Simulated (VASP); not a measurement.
# LiBr (Fm-3m) in VASP: settings compared, part 2 of 2

VASP 6.6.1. The steps go on from the part before.

## (3) Molecular dynamics, RPBE (volume scaled by 1.04)

The input, INCAR:

```
PREC = Normal ; ENCUT = 420
EDIFF = 1E-5 ; ISMEAR = -5
SIGMA = 0.05 ; LREAL = Auto
LASPH = True ; NELM = 80
ALGO = Fast ; ISIF = 2
LWAVE = False ; LCHARG = False
GGA = RP ; IBRION = 0
NSW = 40 ; POTIM = 1
TEBEG = 300 ; TEEND = 300
ISYM = 0 ; NELMIN = 4
RANDOM_SEED = 646205 0 0 ; MDALGO = 1
ANDERSEN_PROB = 0.0
```

The input, KPOINTS:

```
Automatic mesh
0
Gamma
  2 2 2
```

The input, POSCAR:

```
LiBr
1.0
    0.0000000000      5.5736938282      5.5736938282
    5.5736938282      0.0000000000      5.5736938282
    5.5736938282      5.5736938282      0.0000000000
Br Li
8 8
Direct
    0.2500000000      0.2500000000      0.2500000000
    0.2500000000      0.2500000000      0.7500000000
    0.2500000000      0.7500000000      0.2500000000
    0.2500000000      0.7500000000      0.7500000000
    0.7500000000      0.2500000000      0.2500000000
    0.7500000000      0.2500000000      0.7500000000
    0.7500000000      0.7500000000      0.2500000000
    0.7500000000      0.7500000000      0.7500000000
    0.0000000000      0.0000000000      0.0000000000
    0.0000000000      0.0000000000      0.5000000000
    0.0000000000      0.5000000000      0.0000000000
    0.0000000000      0.5000000000      0.5000000000
    0.5000000000      0.0000000000      0.0000000000
    0.5000000000      0.0000000000      0.5000000000
    0.5000000000      0.5000000000      0.0000000000
    0.5000000000      0.5000000000      0.5000000000
```

Potentials or basis: VASP PAW PBE potentials, release 64 (Br, Li_sv).

Started as:

```console
$ cat potpaw_PBE.64/Br/POTCAR potpaw_PBE.64/Li_sv/POTCAR > POTCAR
$ mpirun -np 1 vasp_std > vasp.out
```

OUTCAR:

```text
PREC = Normal
   ENCUT = 420
   EDIFF = 1E-5
   ISMEAR = -5
   LREAL = Auto
   LASPH = True
   NELM = 80
   ISIF = 2
   GGA = RP
   IBRION = 0
   NSW = 40
   POTIM = 1
   TEBEG = 300
   ISYM = 0
   NELMIN = 4

 ion  position               nearest neighbor table
   1  0.250  0.250  0.250-
   2  0.250  0.250  0.750-
   3  0.250  0.750  0.250-
   4  0.250  0.750  0.750-
   5  0.750  0.250  0.250-
   6  0.750  0.250  0.750-
[... 8 lines left out ...]
  15  0.500  0.500  0.000-
  16  0.500  0.500  0.500-

IMPORTANT INFORMATION: All symmetrisations will be switched off!
NOSYMM: (Re-)initialisation of all symmetry stuff for point group C_1.

----------------------------------------------------------------------------------------

                                     Primitive cell

  volume of cell :     346.3054

  direct lattice vectors                    reciprocal lattice vectors
     0.000000000  5.573693828  5.573693828    -0.089707116  0.089707116  0.089707116
     5.573693828  0.000000000  5.573693828     0.089707116 -0.089707116  0.089707116
     5.573693828  5.573693828  0.000000000     0.089707116  0.089707116 -0.089707116

  length of vectors
     7.882393404  7.882393404  7.882393404     0.155377283  0.155377283  0.155377283

  position of ions in fractional coordinates (direct lattice)
     0.250000000  0.250000000  0.250000000
     0.250000000  0.250000000  0.750000000
     0.250000000  0.750000000  0.250000000
     0.250000000  0.750000000  0.750000000
     0.750000000  0.250000000  0.250000000
     0.750000000  0.250000000  0.750000000
[... 8 lines left out ...]
     0.500000000  0.500000000  0.000000000
     0.500000000  0.500000000  0.500000000

  ion indices of the primitive-cell ions
   primitive index   ion index
                 1           1
                 2           2
                 3           3
                 4           4
                 5           5
                 6           6
[... 8 lines left out ...]
                15          15
                16          16

----------------------------------------------------------------------------------------

 KPOINTS: Automatic mesh

Automatic generation of k-mesh.
 Grid dimensions read from file:
 generate k-points for:    2    2    2

 Generating k-lattice:

  Cartesian coordinates                     Fractional coordinates (reciprocal lattice)
    -0.044853558  0.044853558  0.044853558     0.500000000  0.000000000  0.000000000
     0.044853558 -0.044853558  0.044853558     0.000000000  0.500000000  0.000000000
     0.044853558  0.044853558 -0.044853558     0.000000000  0.000000000  0.500000000

  Length of vectors
     0.077688642  0.077688642  0.077688642

  Shift w.r.t. Gamma in fractional coordinates (k-lattice)
     0.000000000  0.000000000  0.000000000

 TETIRR: Found     24 inequivalent tetrahedra from       48

 Subroutine IBZKPT returns following result:
 ===========================================

 Found      8 irreducible k-points:

 Following reciprocal coordinates:
            Coordinates               Weight
  0.000000  0.000000  0.000000      1.000000
  0.500000  0.000000  0.000000      1.000000
  0.000000  0.500000  0.000000      1.000000
  0.000000  0.000000  0.500000      1.000000
  0.500000  0.500000  0.500000      1.000000
  0.500000  0.500000  0.000000      1.000000
  0.000000  0.500000  0.500000      1.000000
  0.500000  0.000000  0.500000      1.000000
   k-points           NKPTS =      8   k-points in BZ     NKDIM =      8   number of bands    NBANDS=     49
   number of dos      NEDOS =    301   number of ions     NIONS =     16
   total plane-waves  NPLWV =  64000
   dimension x,y,z NGX =    40 NGY =   40 NGZ =   40
   dimension x,y,z NGXF=    80 NGYF=   80 NGZF=   80
   ions per type =               8   8
   NGX,Y,Z   is equivalent  to a cutoff of   8.44,  8.44,  8.44 a.u.
   NGXF,Y,Z  is equivalent  to a cutoff of  16.87, 16.87, 16.87 a.u.
 SYSTEM =  unknown system
   PREC   = normal    normal or accurate (medium, high low for compatibility)
   ISTART =      0    job   : 0-new  1-cont  2-samecut
   ICHARG =      2    charge: 1-file 2-atom 10-const
   ISPIN  =      1    spin polarized calculation?
   LNONCOLLINEAR =      F non collinear calculations
   LSORBIT =      F    spin-orbit coupling
   LASPH  =      T    aspherical Exc in radial PAW
   ENCUT  =  420.0 eV  30.87 Ry    5.56 a.u.  13.17 13.17 13.17*2*pi/ulx,y,z
   NELM   =     80;   NELMIN=  4; NELMDL= -5     # of ELM steps
   EDIFF  = 0.1E-04   stopping-criterion for ELM
   LREAL  =      T    real-space projection
   EDIFFG = 0.1E-03   stopping-criterion for IOM
   NSW    =     40    number of steps for IOM
   IBRION =      0    ionic relax: 0-MD 1-quasi-New 2-CG
   NFREE  =      0    steps in history (QN), initial steepest desc. (CG)
   ISIF   =      2    stress and relaxation
   ISYM   =      0    0-nonsym 1-usesym 2-fastsym
   POTIM  = 1.0000    time-step for ionic-motion
   TEBEG  =  300.0;   TEEND  = 300.0 temperature during run
   PSTRESS=    0.0 pullay stress
   NELECT =      80.0000    total number of electrons
   NUPDOWN=      -1.0000    fix difference up-down
   EMIN   =  10.00;   EMAX   =-10.00  energy-range for DOS
   EFERMI =   0.00;   METHOD = LEGACY
   ISMEAR =    -5;   SIGMA  =   0.05  broadening in eV -4-tet -1-fermi 0-gaus
   EFERMI_NEDOS =   21; number of points for ismear=-14 and -15
   IALGO  =     68    algorithm
   IMIX   =      4    mixing-type and parameters
     AMIX     =   0.40;   BMIX     =  1.00
     AMIX_MAG =   1.60;   BMIX_MAG =  1.00
  volume/ion in A,a.u.               =      21.64       146.06
  Fermi-wavevector in a.u.,A,eV,Ry     =   1.004504  1.898238 13.728666  1.009029
  Thomas-Fermi vector in A             =   2.137124
   LORBIT       =      0    0 simple, 1 ext, 2 COOP (PROOUT), +10 PAW based schemes
   GGA     = RP    functional components
   LHFCALC =     F    Hartree Fock is set to
   AEXX    =    0.0000 exact exchange contribution
   IVDW    =     0    specifies the selected vdW correction
   LEPSILON=     F    determine dielectric tensor
   LRPA    =     F    only Hartree local field effects (RPA)
 molecular dynamics for ions
 non-spin polarized calculation
 RMM-DIIS sequential band-by-band and
 Fermi weights with tetrahedron method with Bloechl corrections
  energy-cutoff  :      420.00
  volume of cell :      346.31
 maximum number of plane-waves:      6782
   NGX = 27   NGY = 27   NGZ = 27

--------------------------------------- Ionic step        1  -------------------------------------------

 number of electron      79.9999796 magnetization

 Free energy of the ion-electron system (eV)
  ---------------------------------------------------
  ext. energy  EPLUGINS =         0.00000000
  ---------------------------------------------------
  free energy    TOTEN  =       -50.33746091 eV

  energy without entropy =      -50.33746091  energy(sigma->0) =      -50.33746091

------------------------ aborting loop because EDIFF is reached ----------------------------------------

  FORCE on cell =-STRESS in cart. coord.  units (eV):
  Direction    XX          YY          ZZ          XY          YZ          ZX
  --------------------------------------------------------------------------------------
  -------------------------------------------------------------------------------------
  Total        0.6483667      0.6488313      0.6470594      0.0483406      0.0480304      0.0483280
  in kB        2.9996595      3.0018090      2.9936111      0.2236471      0.2222119      0.2235887
  external PRESSURE =       2.9983599 kB  Pullay stress =       0.0000000 kB
[... 157 lines left out ...]
  ENERGY OF THE ELECTRON-ION-THERMOSTAT SYSTEM (eV)
  ---------------------------------------------------
% ion-electron   TOTEN  =       -50.335071  see above
  kinetic energy EKIN   =         0.579332
  kin. lattice  EKIN_LAT=         0.000000  (temperature  298.79 K)
  nose potential ES     =         0.000000
  nose kinetic   EPS    =         0.000000
  ---------------------------------------------------
  total energy   ETOTAL =       -49.755739 eV

[... ionic steps 4 to 37 ...]

--------------------------------------- Ionic step       38  -------------------------------------------

 number of electron      80.0000221 magnetization

------------------------ aborting loop because EDIFF is reached ----------------------------------------
[... 115 lines left out ...]
--------------------------------------- Ionic step       40  -------------------------------------------

 number of electron      80.0000180 magnetization

 Free energy of the ion-electron system (eV)
  ---------------------------------------------------
  ext. energy  EPLUGINS =         0.00000000
  ---------------------------------------------------
  free energy    TOTEN  =       -49.99812125 eV

  energy without entropy =      -49.99812125  energy(sigma->0) =      -49.99812125

 E-fermi :   0.2998     XC(G=0):  -8.0330

 val. band max:        0.2191946166   @ k =   0.0000   0.0000   0.0000
 cond. band min:       5.1912341272   @ k =   0.0000   0.0000   0.0000
 fundamental gap:      4.9720395106
 Fermi energy:         0.2998116116

 k-point     1 :       0.0000    0.0000    0.0000
  band No.  band energies     occupation
      1     -44.7777      2.00000
      2     -44.7282      2.00000
      3     -44.6305      2.00000
      4     -44.6256      2.00000
      5     -44.6171      2.00000
      6     -44.5606      2.00000
[... 454 lines left out ...]
  ENERGY OF THE ELECTRON-ION-THERMOSTAT SYSTEM (eV)
  ---------------------------------------------------
% ion-electron   TOTEN  =       -49.998121  see above
  kinetic energy EKIN   =         0.243190
  kin. lattice  EKIN_LAT=         0.000000  (temperature  125.43 K)
  nose potential ES     =         0.000000
  nose kinetic   EPS    =         0.000000
  ---------------------------------------------------
  total energy   ETOTAL =       -49.754932 eV
```

It took 13 min on 1 thread of AMD EPYC 9R45 (Zen 5), shared host; peak memory 0.33 GiB.

The run converged, but a check on its numbers failed (symmetry, net force, bounds or a known fault of this set-up), so they aren't taken as properties of the crystal.

Caveat: the k mesh is coarse (spacing up to 0.49 Å⁻¹), so the values aren't converged; the cutoff lies under the usual one of these potentials, so the numbers hold a large basis-set error; the PAW data sets were made with another functional, which shifts forces and pressure a little.

## (4) Single point, vdW-DF2, collinear spin, ferromagnetic start

The input, INCAR:

```
PREC = Accurate
ENCUT = 520
EDIFF = 1E-7
ISMEAR = -5
SIGMA = 0.05
LREAL = F
LASPH = T
NELM = 100
ALGO = Fast
ISIF = 2
LWAVE = F
LCHARG = F
ISPIN = 2
MAGMOM = 0.5 0
LORBIT = 11
GGA = ML
LUSE_VDW = T
AGGAC = 0.0
ZAB_VDW = -1.8867
NBANDS = 16
```

The input, KPOINTS:

```
regular mesh
0
Gamma
  8 8 8
```

The input, POSCAR:

```
LiBr
1.0
    0.0000000000      2.7506500000      2.7506500000
    2.7506500000      0.0000000000      2.7506500000
    2.7506500000      2.7506500000      0.0000000000
Br Li
1 1
Cartesian
    2.7506500000      2.7506500000      2.7506500000
    0.0000000000      0.0000000000      0.0000000000
```

Potentials or basis: VASP PAW PBE potentials, release 64 (Br, Li_sv).

Started as:

```console
$ cat potpaw_PBE.64/Br/POTCAR potpaw_PBE.64/Li_sv/POTCAR > POTCAR
$ mpirun -np 1 vasp_std > vasp.out
```

OUTCAR:

```text
PREC = Accurate
   ENCUT = 520
   EDIFF = 1E-7
   ISMEAR = -5
   LREAL = F
   LASPH = T
   NELM = 100
   ISIF = 2
   ISPIN = 2
   LORBIT = 11
   GGA = ML

 ion  position               nearest neighbor table
   1  0.500  0.500  0.500-
   2  0.000  0.000  0.000-

  LATTYP: Found a face centered cubic cell.
 ALAT       =     5.5013000000

  Lattice vectors:

 A1 = (   0.0000000000,   2.7506500000,   2.7506500000)
 A2 = (   2.7506500000,   0.0000000000,   2.7506500000)
 A3 = (   2.7506500000,   2.7506500000,   0.0000000000)

[... 1133 lines left out ...]

 VOLUME and BASIS-vectors are now :
 -----------------------------------------------------------------------------
  energy-cutoff  :      520.00
  volume of cell :       41.62
      direct lattice vectors                 reciprocal lattice vectors
     0.000000000  2.750650000  2.750650000    -0.181775217  0.181775217  0.181775217
     2.750650000  0.000000000  2.750650000     0.181775217 -0.181775217  0.181775217
     2.750650000  2.750650000  0.000000000     0.181775217  0.181775217 -0.181775217

 POSITION                                       TOTAL-FORCE (eV/Angst)
 -----------------------------------------------------------------------------------
      2.75065      2.75065      2.75065         0.000000     -0.000000     -0.000000
      0.00000      0.00000      0.00000        -0.000000      0.000000      0.000000
 -----------------------------------------------------------------------------------
    total drift:                               -0.000000     -0.000000      0.000000

  FREE ENERGIE OF THE ION-ELECTRON SYSTEM (eV)
  ---------------------------------------------------
  free  energy   TOTEN  =        -4.3387700939 eV

  energy  without entropy=       -4.3387700939  energy(sigma->0) =       -4.33877009

Total vdW correction in eV:      1.8121199

 total charge

# of ion       s       p       d       tot
------------------------------------------
    1        1.638   3.320   0.005   4.963
    2        2.006   0.041   0.000   2.046
--------------------------------------------------
tot          3.644   3.361   0.005   7.009

 magnetization (x)

# of ion       s       p       d       tot
------------------------------------------
    1       -0.000   0.000   0.000  -0.000
    2       -0.000   0.000   0.000  -0.000
--------------------------------------------------
tot         -0.000   0.000   0.000  -0.000
```

stdout:

```text
POSCAR found type information on POSCAR BrLi
 POSCAR found :  2 types and       2 ions
 scaLAPACK will be used
 -----------------------------------------------------------------------------
|                                                                             |
[... 28 lines left out ...]
WARNING in EDDRMM: call to ZHEGV failed, returncode =   8  4      9
WARNING in EDDRMM: call to ZHEGV failed, returncode =   6  3      9
WARNING in EDDRMM: call to ZHEGV failed, returncode =   8  4      6
WARNING in EDDRMM: call to ZHEGV failed, returncode =   6  3      3
 num prob  num prob WARNING in EDDRMM: call to ZHEGV failed, returncode =   6  3     16
WARNING in EDDRMM: call to ZHEGV failed, returncode =   6  3      6
 num prob  num prob  num prob  num prob  num prob RMM:  18    -0.433877009391E+01    0.24724E-07   -0.44669E-08  1544   0.104E-03
```

It took 51 s on 1 thread of AMD EPYC 9R45 (Zen 5), shared host; peak memory 0.36 GiB.

Results:

| Item | Value |
| --- | --- |
| Free energy | -4.3388 eV |
| Band gap on the k mesh | 5.01 eV, direct |
| Net moment | 0.00 μB per cell |
| Valence electrons inside the program's atomic spheres | Br 4.96; Li 2.05 |

Levels at points of the mesh, in eV from the valence-band top:
Spin up:
| k point | band 2 | band 3 | band 4 | band 5 | band 6 | band 7 | band 8 | band 9 |
| --- | --- | --- | --- | --- | --- | --- | --- | --- |
| (0.00, 0.00, 0.00) | -13.49 | 0.00 | 0.00 | 0.00 | 5.01 | 10.59 | 10.59 | 10.59 |
| (0.50, 0.00, 0.00) | -13.03 | -2.84 | -0.25 | -0.25 | 5.72 | 8.08 | 8.08 | 11.79 |
| (0.50, 0.50, 0.00) | -12.84 | -2.83 | -1.13 | -1.13 | 6.27 | 7.30 | 11.70 | 12.35 |
Spin down:
| k point | band 1 | band 2 | band 3 | band 4 | band 5 | band 6 | band 7 | band 8 | band 9 | band 10 |
| --- | --- | --- | --- | --- | --- | --- | --- | --- | --- | --- |
| (0.00, 0.00, 0.00) | -45.75 | -13.49 | 0.00 | 0.00 | 0.00 | 5.01 | 10.59 | 10.59 | 10.59 | 12.12 |
| (0.50, 0.00, 0.00) | -45.75 | -13.03 | -2.84 | -0.25 | -0.25 | 5.72 | 8.08 | 8.08 | 11.79 | 14.25 |
| (0.50, 0.50, 0.00) | -45.75 | -12.84 | -2.83 | -1.13 | -1.13 | 6.27 | 7.30 | 11.70 | 12.35 | 12.35 |

Caveat: the cutoff is under 1.25 times the usual one of these potentials, so pressure, stress and relaxed cells hold a basis-set (Pulay) error; the PAW data sets were made with another functional, which shifts forces and pressure a little.
